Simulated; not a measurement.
The following input was run with an electronic-structure code.

```yaml
crystal:
  lattice:
    - [2.7845858683, 0.0, 0.0]
    - [0.0, 2.7845858683, 0.0]
    - [0.0, 0.0, 3.9694103605]
  atoms:
    - { symbol: Fe, position: [0.0, 0.0, 0.0], spin: 3.45 }
    - { symbol: Pt, position: [0.5, 0.5, 0.5], spin: 0.4 }
basis:
  ecutwfc: 420
kpoints:
  mp_grid: { grid: [16, 16, 10] }
hamiltonian:
  xc: pbe
scf:
  occupations: { method: gaussian, width: 0.1 }
output:
  forces: true
  stress: true
  eigenvalues: true
  populations: true
magnetization:
  spin_polarized: true
```

It can be run as
```bash
dft run input.yaml --threads 1 --pin off --backend cpu --events-out ev --progress --plain --runs-dir out  # memory cap (--max-ram) not shown
```

All numbers below come from an electronic-structure code, DFT PBE, scalar-relativistic, plane waves, PAW.

Abridged output:

```
Pseudopotentials: kind: paw
Pseudopotential: Fe, paw, valence charge 16, recommended cutoff 420 eV (normal)
Pseudopotential: Pt, paw, valence charge 18, recommended cutoff 420 eV (normal)
Functional definition: PBE
Crystal: 2 atoms, lattice volume = 30.778 Å³
Basis set: ecut = 420 eV, 609 PW (Γ), exchange–correlation on 40×40×54 points (8 copies of the dense FFT grid, shifted against one another)
Bands: 23, of which v1, the nominal top of the filled ones, is band 17 counted from 1 (16 counted from 0)
Symmetry: 16 space group operations
Space group: P4/mmm (ITA 123), of the structure as read, at distance tolerance 3.1e-5 Å
Magnetic group: BNS 123.339 (UNI 999), of the structure as read, at distance tolerance 3.1e-5 Å
k-points: 270 of 2560
Initial density: superposition of atomic densities (chi_scale 0.1, normalization cell)
Starting moments: Σ|m| = 3.85 μB on 2 of 2 sites
Initial wavefunctions: pseudopotential atomic-orbital guess
Functional: x = pbe(κ = 0.804, μ = 0.21951497), c = pbe(β = 0.06672455)
SCF iter   1: F=—  HF=-17003.667291 eV  |F-HF|=—  |Δ(HF+E_count)|=         —  Δρ=4.39e-2 (↑3.25e-2 ↓4.39e-2) dr2=1.90e0  dr2_m=4.59e-2  M=3.468 μB ∫|m|=3.549 μB  β_m=0.30  ethr=3.10e-3  ⟨swp⟩=4.6  Hψ=45427  notcnv=0
Mixer restart at iter 1: flushing history
spin=Collinear: Kerker preconditioning applied to the charge; magnetization (m = ρ↑ − ρ↓) channel mixes plain (no charge-response kernel on spin).
SCF iter   2: F=—  HF=-17003.675684 eV  |F-HF|=—  |Δ(HF+E_count)|=   8.39e-3  Δρ=3.14e-2 (↑2.27e-2 ↓3.14e-2) dr2=1.04e0  dr2_m=2.61e-2  M=3.438 μB ∫|m|=3.547 μB  β_m=0.64  ethr=3.10e-3  ⟨swp⟩=2.0  Hψ=19032  notcnv=0  defer=605
SCF iter   3: F=—  HF=-17003.827505 eV  |F-HF|=—  |Δ(HF+E_count)|=   1.52e-1  Δρ=1.01e-2 (↑1.01e-2 ↓7.26e-3) dr2=4.47e-2  dr2_m=3.04e-3  M=3.375 μB ∫|m|=3.563 μB  β_m=0.62  ethr=3.07e-3  ⟨swp⟩=2.3  Hψ=19934  notcnv=0  defer=677
SCF iter   4: F=—  HF=-17003.814286 eV  |F-HF|=—  |Δ(HF+E_count)|=   1.32e-2  Δρ=4.44e-3 (↑4.44e-3 ↓4.11e-3) dr2=2.54e-2  dr2_m=4.80e-4  M=3.374 μB ∫|m|=3.571 μB  β_m=0.67  ethr=1.31e-4  ⟨swp⟩=2.0  Hψ=26619  notcnv=0  defer=673
SCF iter   5: F=—  HF=-17003.814655 eV  |F-HF|=—  |Δ(HF+E_count)|=   3.69e-4  Δρ=2.50e-3 (↑9.03e-4 ↓2.50e-3) dr2=1.47e-3  dr2_m=5.45e-4  M=3.383 μB ∫|m|=3.589 μB  β_m=0.83  ethr=7.47e-5  ⟨swp⟩=2.6  Hψ=19605  notcnv=0  defer=672
SCF iter   6: F=—  HF=-17003.816249 eV  |F-HF|=—  |Δ(HF+E_count)|=   1.59e-3  Δρ=6.26e-4 (↑4.20e-4 ↓6.26e-4) dr2=2.38e-4  dr2_m=3.15e-5  M=3.388 μB ∫|m|=3.597 μB  β_m=0.92  ethr=4.32e-6  ⟨swp⟩=2.0  Hψ=17107  notcnv=0  defer=673
SCF iter   7: F=—  HF=-17003.816297 eV  |F-HF|=—  |Δ(HF+E_count)|=   4.74e-5  Δρ=4.26e-4 (↑2.06e-4 ↓4.26e-4) dr2=1.11e-4  dr2_m=4.82e-6  M=3.388 μB ∫|m|=3.597 μB  β_m=0.96  ethr=7.01e-7  ⟨swp⟩=2.0  Hψ=17702  notcnv=0  defer=673
SCF iter   8: F=—  HF=-17003.816302 eV  |F-HF|=—  |Δ(HF+E_count)|=   5.10e-6  Δρ=1.51e-4 (↑1.06e-4 ↓1.51e-4) dr2=1.85e-5  dr2_m=3.30e-7  M=3.388 μB ∫|m|=3.597 μB  β_m=0.98  ethr=3.26e-7  ⟨swp⟩=1.2  Hψ=12855  notcnv=0  defer=673
SCF iter   9: F=—  HF=-17003.816285 eV  |F-HF|=—  |Δ(HF+E_count)|=   1.70e-5  Δρ=2.18e-5 (↑1.25e-5 ↓2.18e-5) dr2=4.92e-7  dr2_m=1.35e-8  M=3.388 μB ∫|m|=3.597 μB  β_m=0.99  ethr=5.45e-8  ⟨swp⟩=1.9  Hψ=14513  notcnv=0  defer=673
SCF iter  10: F=—  HF=-17003.816285 eV  |F-HF|=—  |Δ(HF+E_count)|=   1.50e-8  Δρ=7.67e-6 (↑2.96e-6 ↓7.67e-6) dr2=4.49e-8  dr2_m=2.08e-9  M=3.388 μB ∫|m|=3.597 μB  β_m=0.99  ethr=1.45e-9  ⟨swp⟩=2.3  Hψ=19300  notcnv=0  defer=673
SCF iter  11: F=-17003.816285 eV  HF=-17003.816285 eV  |F-HF|=9.40e-9  |Δ(HF+E_count)|=   2.26e-9  Δρ=3.99e-6 (↑9.93e-7 ↓3.99e-6) dr2=1.04e-8  dr2_m=8.72e-10  M=3.388 μB ∫|m|=3.598 μB  ethr=1.32e-10  ⟨swp⟩=5.1  Hψ=43737  notcnv=0
SCF 1 converged in 11 iterations: F = -17003.816285 eV  dr2 = 1.04e-8
SCF converged after 11 iterations
Magnetization: 3.3880 μB (18.6940 up, 15.3060 down)
Absolute magnetization: 3.5983 μB (∫|ρ↑−ρ↓|, with the PAW one-centre terms)
Spin contamination: 0.1115 ħ² per cell (⟨S²⟩ above its minimum at these occupations)
Per-site moments (μB) at R_I (Å): [(3.12141919, 1.14864167), (0.34976177, 1.14864167)]
Free energy (F): -17003.816285 eV
Harris-Foulkes:  -17003.816285 eV  (|F-HF|=9.40e-9)
Internal energy: -17003.809551 eV  (E = F + TS)
E sigma→0 (E₀):  -17003.812918 eV
Entropy (-TS):   -0.006734 eV (-3.367 meV/atom)
Fermi energy:    17.911182 eV
--- Per-component energies (eV) ---
  E_band       = -449.453067
  E_kinetic    = 978.041807
  E_local      = -3921.839177  (includes V_loc(G=0)·N_el)
  E_nonlocal   = 423.414262
  E_hartree    = 1556.042889
  E_xc         = -376.544322
  E_vxc        = -450.375353  (∫ρ·V_xc dr)
  E_paw        = -10822.504498  (= ΣΔE_a)
  E_vpaw       = -590.782835  (= ΣTr[D̂ρ^β])
  E_aug_tail   = 0.001042  (compensation charges beyond the density's cutoff)
  E_ewald      = -4840.421555
  E_smearing   = -0.006734  (= −TS)
--- Forces (eV/Å), atoms counted from 1 ---
  atom   1  Fe     0.00000000     0.00000000     0.00000000
  atom   2  Pt     0.00000000     0.00000000     0.00000000
--- Stress (GPa, compression-positive) ---
      -13.598534       0.000000       0.000000
        0.000000     -13.598534       0.000000
        0.000000       0.000000     -17.533612
  P = ⅓ Tr σ = -14.9102 GPa (-149.102 kbar)
--- Band table (eV; the first three rows and the last of 540) ---
  k-point 0 ↑: bands = ["-80.4205", "-71.0661", "-37.2695", "-36.9737", "-36.9737", "-34.6328", "-34.5403", "-34.5403", "9.1301", "12.2690", "12.5085", "14.7824", "14.7824", "14.9493", "15.7740", "15.8098", "17.3068", "17.3068", "17.4111", "19.5559", "25.6630", "29.3652", "29.3652"]
  k-point 1 ↑: bands = ["-80.4205", "-71.0661", "-37.2692", "-36.9737", "-36.9737", "-34.6336", "-34.5404", "-34.5404", "9.2386", "12.3060", "12.5370", "14.8240", "14.8240", "14.9085", "15.7231", "15.8203", "17.2201", "17.2201", "17.3982", "18.9692", "26.4104", "29.5785", "29.5785"]
  k-point 2 ↑: bands = ["-80.4205", "-71.0661", "-37.2683", "-36.9735", "-36.9735", "-34.6357", "-34.5406", "-34.5406", "9.5532", "12.4013", "12.6165", "14.7971", "14.9468", "14.9468", "15.5813", "15.8485", "16.9831", "16.9831", "17.3637", "17.7418", "28.1133", "30.1919", "30.1919"]
  k-point 269 ↓: bands = ["-80.1765", "-67.4865", "-34.4864", "-34.4864", "-34.3116", "-33.6428", "-33.6185", "-33.6185", "12.7309", "13.8774", "13.8774", "16.3426", "16.4828", "16.9123", "16.9123", "18.7288", "18.8289", "19.5865", "24.9309", "24.9309", "25.7375", "25.8542", "25.8542"]
--- Löwdin populations: 2 sites ---
  site symbol q [e]    m [muB]
     0     Fe     15.5327     3.1114
     1     Pt     18.0822     0.3778
  spilling = 0.011326 (of n_electrons = 34.000000)
```

The run converged.

Spin-orbit coupling is left out, which matters for the bands of heavy elements. Only parallel moments were tried here.

Timing: the PBE single point behind this (2 atoms in its input) took 26 s (wall time) on one thread (processor not recorded). The program was a development build.
